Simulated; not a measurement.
Level of theory: DFT PBE, scalar-relativistic, plane waves, PAW. Settings: cutoff 420 eV, Γ-centred meshes spaced at most about 0.3 Å⁻¹, and about 0.25 Å⁻¹ or finer for metals (2π included), Gaussian smearing. No spin polarisation.

Each guess is relaxed in cell and atoms at zero pressure, on a coarse mesh first where it starts far from rest and then on a converged one. The steps can't lower the symmetry of the start, but it can rise. Energies are static (0 K, no zero-point motion).

This guess for HfOs isn't its lowest structure:

```xyz
2
Lattice="2.9838 0.0000 0.0000 -1.4919 2.5841 0.0000 0.0000 0.0000 4.2685" Properties=species:S:1:pos:R:3 pbc="T T T"
Hf    0.0000    0.0000    0.0000
Os    0.0000    0.0000    2.1342
```

Task: Where does the relaxation end?

Result: P6/mmm at 16.5 Å³/atom → P6/mmm at 18.5 Å³/atom. Conventional cell: a = 2.877 Å, c = 5.158 Å. Hf is surrounded by 2 Os at 2.58 Å and 6 Hf at 2.88 Å; Os has 2 Hf at 2.58 Å and 6 Os at 2.88 Å.

```cif
data_structure
_symmetry_space_group_name_H-M 'P6/mmm'
_symmetry_Int_Tables_number 191
_cell_length_a 2.8768
_cell_length_b 2.8768
_cell_length_c 5.1584
_cell_angle_alpha 90.000
_cell_angle_beta 90.000
_cell_angle_gamma 120.000
_cell_volume 36.97
loop_
_atom_site_label
_atom_site_type_symbol
_atom_site_symmetry_multiplicity
_atom_site_Wyckoff_symbol
_atom_site_fract_x
_atom_site_fract_y
_atom_site_fract_z
_atom_site_occupancy
Hf1 Hf 1 a 0.00000 0.00000 0.00000 1
Os1 Os 1 b 0.00000 0.00000 0.50000 1
```

Task: Compare it with the lowest HfOs structure at this level.

Result: It lies 1.36 eV/atom above the lowest of the 6 forms computed, a structure that the Crystallography Open Database (COD) lists, of the caesium chloride type. Space group Pm-3m (No. 221), cubic, a = 3.261 Å. Around Hf lie 8 Os at 2.82 Å and 6 Hf at 3.26 Å; around Os lie 8 Hf at 2.82 Å and 6 Os at 3.26 Å. That form has 17.3 Å³/atom and no gap on its mesh, nor has the guess's end. Counting all near atoms (those within 1.25 times the shortest distance at each site; a plus sign parts nearer from farther groups), the guess's end has Hf 2+6, Os 2+6 and the lowest form has Hf 8+6, Os 8+6.

These runs have no spin–orbit coupling, which can matter for Hf and Os. Some types were kept out of the candidates beforehand, so the set may lack a known form.
